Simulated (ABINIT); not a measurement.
# HgS (F-43m) in ABINIT: notebook

One crystal, HgS, is run at these levels: PBEsol, LDA; tasks: single point.

Everything below comes from runs of ABINIT 10.8.3 (patched build). Logs are shortened: lines on timing, memory, paths and dates and some standing lists are left out, and cuts for length are marked. The log counts tension as positive stress, the text compression.

### Step 1. Starting point

The structure is cubic, space group F-43m (No. 216). Conventional cell: a = 5.852 Å, b = 5.852 Å, c = 5.852 Å, α = 90.00°, β = 90.00°, γ = 90.00°. Around Hg (site symmetry -43m) lie 4 S at 2.53 Å. S (site symmetry -43m) is surrounded by 4 Hg at 2.53 Å.

Measurements of this composition are mostly on another form, of space group No. 152.

### Step 2. Single point, PBEsol

The input, run.abi:

```
# Pseudopotentials
pp_dirpath "./"
pseudos "Hg.upf, S.upf"

# Structure
acell 4.1377767515 4.1377767515 4.1377767515 Angstrom
rprim
     0.0000000000     0.7071067812     0.7071067812
     0.7071067812     0.0000000000     0.7071067812
     0.7071067812     0.7071067812     0.0000000000
ntypat 2
znucl 80 16
natom 2
typat 1 2
xred
     0.0000000000     0.0000000000     0.0000000000
     0.7500000000     0.7500000000     0.7500000000

# Plane-wave basis
ecut 29.0

# k points
kptopt 1
ngkpt 6 6 6
nshiftk 1
shiftk 0.0 0.0 0.0

# Exchange and correlation
ixc -116133

# Bands and occupations
nband 17
occopt 3
tsmear 0.00183747

# SCF cycle
nstep 100
tolvrs 1.0e-10

# Output
iomode 3
prtwf 0
prteig 0
prtebands 0
enunit 1
prtden 1
prtvha 1
prtvclmb 1
prtpot 1
prtelf 1
```

Potentials or basis: PseudoDojo NC SR PBEsol v0.4.1 standard.

Launch:

```console
mpirun --bind-to none -np 4 abinit run.abi > log 2>&1
```

run.abo:

```text
.Version 10.8.3 of ABINIT
 Symmetries : space group F-4 3 m (#216); Bravais cF (face-center cubic)
================================================================================
 Values of the parameters that define the memory need of the present run
     intxc =       0    ionmov =       0      iscf =       7    lmnmax =       7
     lnmax =       7     mgfft =      40  mpssoang =       4    mqgrid =    3001
     natom =       2  nloc_mem =       1    nspden =       1   nspinor =       1
    nsppol =       1      nsym =      24    n1xccc =    2501    ntypat =       2
    occopt =       3   xclevel =       2
       mpw =        2553          nfft =       64000          nkpt =          16
================================================================================
================================================================================

--------------------------------------------------------------------------------
------------- Echo of variables that govern the present computation ------------
--------------------------------------------------------------------------------
 -outvars: echo values of preprocessed input variables --------
            acell      7.8192648305E+00  7.8192648305E+00  7.8192648305E+00 Bohr
              amu      2.00590000E+02  3.20660000E+01
             ecut      2.90000000E+01 Hartree
           enunit           1
              ixc     -116133
         kptrlatt        6    0    0      0    6    0      0    0    6
          kptrlen      4.69155890E+01
            natom           2
            nband          17
            ngfft          40      40      40
             nkpt          16
            nstep         100
             nsym          24
           ntypat           2
           occopt           3
        prtebands           0
           prteig           0
           prtelf           1
           prtpot           1
         prtvclmb           1
           prtvha           1
            prtwf           0
            rprim      0.0000000000E+00  7.0710678120E-01  7.0710678120E-01
                       7.0710678120E-01  0.0000000000E+00  7.0710678120E-01
                       7.0710678120E-01  7.0710678120E-01  0.0000000000E+00
          spgroup         216
           tolvrs      1.00000000E-10
           tsmear      1.83747000E-03 Hartree
            typat      1  2
           xangst      0.0000000000E+00  0.0000000000E+00  0.0000000000E+00
                       4.3887750001E+00  4.3887750001E+00  4.3887750001E+00
            xcart      0.0000000000E+00  0.0000000000E+00  0.0000000000E+00
                       8.2935827785E+00  8.2935827785E+00  8.2935827785E+00
             xred      0.0000000000E+00  0.0000000000E+00  0.0000000000E+00
                       7.5000000000E-01  7.5000000000E-01  7.5000000000E-01
            znucl       80.00000   16.00000

================================================================================

 chkinp: Checking input parameters for consistency.

================================================================================
== DATASET  1 ==================================================================

--- !DatasetInfo
iteration_state: {dtset: 1, }
dimensions: {natom: 2, nkpt: 16, mband: 17, nsppol: 1, nspinor: 1, nspden: 1, mpw: 2553, }
cutoff_energies: {ecut:  29.0, pawecutdg:  -1.0, }
electrons: {nelect:   2.60000000E+01, charge:   0.00000000E+00, occopt:   3.00000000E+00, tsmear:   1.83747000E-03, }
meta: {optdriver: 0, ionmov: 0, optcell: 0, iscf: 7, paral_kgb: 0, }
...

 Real(R)+Recip(G) space primitive vectors, cartesian coordinates (Bohr,Bohr^-1):
 R(1)=  0.0000000  5.5290552  5.5290552  G(1)= -0.0904314  0.0904314  0.0904314
 R(2)=  5.5290552  0.0000000  5.5290552  G(2)=  0.0904314 -0.0904314  0.0904314
 R(3)=  5.5290552  5.5290552  0.0000000  G(3)=  0.0904314  0.0904314 -0.0904314
 Unit cell volume ucvol=  3.3805142E+02 bohr^3
 Angles (23,13,12)=  6.00000000E+01  6.00000000E+01  6.00000000E+01 degrees

 getcut: wavevector=  0.0000  0.0000  0.0000  ngfft=  40  40  40
         ecut(hartree)=     29.000   => boxcut(ratio)=   2.11023

--- Pseudopotential description ------------------------------------------------
- pspini: atom type   1  psp file is ./Hg.upf
12 -116133 3 -1 1246                          pspcod,pspxc,lmax,lloc,mmax
     nproj     2     2     2     1

- pspini: atom type   2  psp file is ./S.upf
12 -116133 2 -1 1146                          pspcod,pspxc,lmax,lloc,mmax
     nproj     2     2     2     0

   1.02032259E+03                                ecore*ucvol(ha*bohr**3)
--------------------------------------------------------------------------------

================================================================================

--- !BeginCycle
iteration_state: {dtset: 1, }
solver: {iscf: 7, nstep: 100, nline: 4, wfoptalg: 0, }
tolerances: {tolvrs: 1.00E-10, }
...

     iter   Etot(hartree)      deltaE(h)  residm     vres2
 ETOT  1  -177.39674635800    -1.774E+02 1.094E-01 1.428E+02
 ETOT  2  -177.57713810975    -1.804E-01 3.891E-03 2.887E+01
 ETOT  3  -177.58196132568    -4.823E-03 1.257E-02 6.244E-01
 ETOT  4  -177.58206737308    -1.060E-04 3.992E-04 5.384E-02
 ETOT  5  -177.58207147569    -4.103E-06 7.504E-04 8.716E-03
 ETOT  6  -177.58207195290    -4.772E-07 5.215E-05 3.715E-04
 ETOT  7  -177.58207196998    -1.708E-08 3.105E-05 4.471E-06
 ETOT  8  -177.58207197009    -1.122E-10 1.104E-05 6.632E-07
 ETOT  9  -177.58207197016    -7.452E-11 3.072E-06 1.324E-08
 ETOT 10  -177.58207197016     3.126E-13 2.248E-06 6.321E-11

 At SCF step   10       vres2   =  6.32E-11 < tolvrs=  1.00E-10 =>converged.

 Compute ELF
--------------------------------------------------------------------------------

 Compute kinetic energy density

 Compute gradient of the electron density
 Electron Localization Function (ELF) [min:0;max:1]
)     Maximum=    8.7763E-01  at reduced coord.    0.8250    0.8250    0.8250
)     Minimum=    2.0499E-08  at reduced coord.    0.7500    0.7500    0.7500
   Integrated=    9.8557E+01

--------------------------------------------------------------------------------
 End of ELF section

 Cartesian components of stress tensor (hartree/bohr^3)
  sigma(1 1)= -1.41425508E-05  sigma(3 2)=  0.00000000E+00
  sigma(2 2)= -1.41425508E-05  sigma(3 1)=  0.00000000E+00
  sigma(3 3)= -1.41425508E-05  sigma(2 1)=  0.00000000E+00

--- !ResultsGS
iteration_state: {dtset: 1, }
comment   : Summary of ground state results
lattice_vectors:
- [  0.0000000,   5.5290552,   5.5290552, ]
- [  5.5290552,   0.0000000,   5.5290552, ]
- [  5.5290552,   5.5290552,   0.0000000, ]
lattice_lengths: [   7.81926,    7.81926,    7.81926, ]
lattice_angles: [ 60.000,  60.000,  60.000, ] # degrees, (23, 13, 12)
lattice_volume:   3.3805142E+02
convergence: {deltae:  3.126E-13, res2:  6.321E-11, residm:  2.248E-06, diffor: null, }
etotal    :  -1.77582072E+02
entropy   :   0.00000000E+00
fermie    :   1.87706678E-01
cartesian_stress_tensor: # hartree/bohr^3
- [ -1.41425508E-05,   0.00000000E+00,   0.00000000E+00, ]
- [  0.00000000E+00,  -1.41425508E-05,   0.00000000E+00, ]
- [  0.00000000E+00,   0.00000000E+00,  -1.41425508E-05, ]
pressure_GPa:   4.1609E-01
xred      :
- [  0.0000E+00,   0.0000E+00,   0.0000E+00, Hg]
- [  7.5000E-01,   7.5000E-01,   7.5000E-01,  S]
cartesian_forces: # hartree/bohr
- [  5.70702139E-30,   5.70702139E-30,  -1.71210642E-29, ]
- [ -5.70702139E-30,  -5.70702139E-30,   1.71210642E-29, ]
force_length_stats: {min:   1.89280486E-29, max:   1.89280486E-29, mean:   1.89280486E-29, }
...

 Integrated electronic density in atomic spheres:
 ------------------------------------------------
 Atom  Sphere_radius  Integrated_density
    1        2.00000         16.51446098
    2        2.00000          3.85059892
================================================================================

 ----iterations are completed or convergence reached----

 Mean square residual over all n,k,spin=   88.794E-10; max=  22.481E-07
 reduced coordinates (array xred) for    2 atoms
       0.000000000000      0.000000000000      0.000000000000
       0.750000000000      0.750000000000      0.750000000000
 rms dE/dt=  9.5385E-29; max dE/dt=  1.3463E-28; dE/dt below (all hartree)
    1       0.000000000000      0.000000000000     -0.000000000000
    2       0.000000000000      0.000000000000     -0.000000000000

 cartesian coordinates (angstrom) at end:
    1      0.00000000000000     0.00000000000000     0.00000000000000
    2      4.38877500011604     4.38877500011604     4.38877500011604

 cartesian forces (hartree/bohr) at end:
    1      0.00000000000000     0.00000000000000    -0.00000000000000
    2     -0.00000000000000    -0.00000000000000     0.00000000000000
 frms,max,avg= 1.0928114E-29 1.7121064E-29   0.000E+00  0.000E+00  0.000E+00 h/b

 cartesian forces (eV/Angstrom) at end:
    1      0.00000000000000     0.00000000000000    -0.00000000000000
    2     -0.00000000000000    -0.00000000000000     0.00000000000000
 frms,max,avg= 5.6194621E-28 8.8040052E-28   0.000E+00  0.000E+00  0.000E+00 e/A
 length scales=  7.819264830483  7.819264830483  7.819264830483 bohr
              =  4.137776751500  4.137776751500  4.137776751500 angstroms
 Fermi (or HOMO) energy (eV) =   5.10776   Average Vxc (eV)=  -9.90265
 Eigenvalues (   eV  ) for nkpt=  16  k points:
 kpt#   1, nband= 17, wtk=  0.00463, kpt=  0.0000  0.0000  0.0000 (reduced coord)
-109.43211  -57.71989  -57.71989  -57.71989   -8.22544   -2.04947   -2.04947   -2.04947
  -1.12915   -1.12915    4.51039    5.06990    5.06990    5.06990   10.97153   10.97153
  10.97153
 prteigrs : prtvol=0 or 1, do not print more k-points.

--- !EnergyTerms
iteration_state     : {dtset: 1, }
comment             : Components of total free energy in Hartree
kinetic             :  5.15156256448730E+01
hartree             :  5.28906206213823E+01
xc                  : -3.05827675986457E+01
Ewald energy        : -9.90885614062319E+01
psp_core            :  3.01824670043388E+00
local_psp           : -1.62826456876461E+02
non_local_psp       :  7.49125797944493E+00
internal            : -1.77582034935204E+02
'-kT*entropy'       : -3.70349578998984E-05
total_energy        : -1.77582071970162E+02
total_energy_eV     : -4.83225435074167E+03
band_energy         : -2.12954153314687E+01
...

 Cartesian components of stress tensor (hartree/bohr^3)
  sigma(1 1)= -1.41425508E-05  sigma(3 2)=  0.00000000E+00
  sigma(2 2)= -1.41425508E-05  sigma(3 1)=  0.00000000E+00
  sigma(3 3)= -1.41425508E-05  sigma(2 1)=  0.00000000E+00

-Cartesian components of stress tensor (GPa)         [Pressure=  4.1609E-01 GPa]
- sigma(1 1)= -4.16088210E-01  sigma(3 2)=  0.00000000E+00
- sigma(2 2)= -4.16088210E-01  sigma(3 1)=  0.00000000E+00
- sigma(3 3)= -4.16088210E-01  sigma(2 1)=  0.00000000E+00

== END DATASET(S) ==============================================================
================================================================================

 -outvars: echo values of variables after computation  --------
            acell      7.8192648305E+00  7.8192648305E+00  7.8192648305E+00 Bohr
           etotal     -1.7758207197E+02
            fcart      5.7070213896E-30  5.7070213896E-30 -1.7121064169E-29
                      -5.7070213896E-30 -5.7070213896E-30  1.7121064169E-29
            rprim      0.0000000000E+00  7.0710678120E-01  7.0710678120E-01
                       7.0710678120E-01  0.0000000000E+00  7.0710678120E-01
                       7.0710678120E-01  7.0710678120E-01  0.0000000000E+00
           strten     -1.4142550815E-05 -1.4142550815E-05 -1.4142550815E-05
                       0.0000000000E+00  0.0000000000E+00  0.0000000000E+00
           xangst      0.0000000000E+00  0.0000000000E+00  0.0000000000E+00
                       4.3887750001E+00  4.3887750001E+00  4.3887750001E+00
             xred      0.0000000000E+00  0.0000000000E+00  0.0000000000E+00
                       7.5000000000E-01  7.5000000000E-01  7.5000000000E-01
 Calculation completed.
```

It took 6.7 s on 4 MPI ranks of Arm Neoverse V2, shared host; peak memory 0.28 GiB.

What came out:

```yaml
Free_energy: -4832.2544 eV
Pressure: 0.4 GPa
Band_gap_on_the_k_mesh: none (metal or under the smearing width)
Valence_electrons_inside_the_program's_atomic_spheres: Hg 16.51; S 3.85
```

The run has no spin-orbit coupling, so splittings on Hg are missing.

### Step 3. Single point, LDA

Changes to run.abi since step 2:

```diff
@@ -5,3 +5,3 @@
 # Structure
-acell 4.1377767515 4.1377767515 4.1377767515 Angstrom
+acell 7.8192648251 7.8192648251 7.8192648251
 rprim
@@ -19,3 +19,3 @@
 # Plane-wave basis
-ecut 29.0
+ecut 26.0
 
@@ -28,3 +28,3 @@
 # Exchange and correlation
-ixc -116133
+ixc 7
 
@@ -33,3 +33,3 @@
 occopt 3
-tsmear 0.00183747
+tsmear 0.05 eV
```

Potentials or basis: PseudoDojo NC SR LDA v0.4.1 standard.

Launch:

```console
mpirun --bind-to none -np 4 abinit run.abi > log 2>&1
```

Wall time 8.2 s (4 MPI ranks of Intel Xeon Platinum 8259CL at 2.50GHz (Skylake/Cascade Lake), shared host); peak memory 0.24 GiB.

The run converged. Its results:

```
Free energy                                           : -4837.8769 eV
Band gap on the k mesh                                : none (metal or under the smearing width)
Valence electrons inside the program's atomic spheres : Hg 16.48; S 3.82
```

Levels at points of the mesh, in eV from the Fermi level:
```tsv
k point	band 10	band 11	band 12	band 13	band 14	band 15	band 16	band 17
(0.00, 0.00, 0.00)	-6.26	-0.71	-0.04	-0.04	-0.04	5.80	5.80	5.80
(0.50, 0.00, 0.00)	-5.85	-5.66	-1.03	-1.03	1.37	6.55	6.55	6.64
(0.50, 0.50, 0.00)	-5.83	-4.99	-2.41	-2.41	3.05	3.16	8.18	10.01
```

Caveat: the cutoff is too short for stress, so the log's stress isn't used. The run has no spin-orbit coupling, so splittings on Hg are missing.
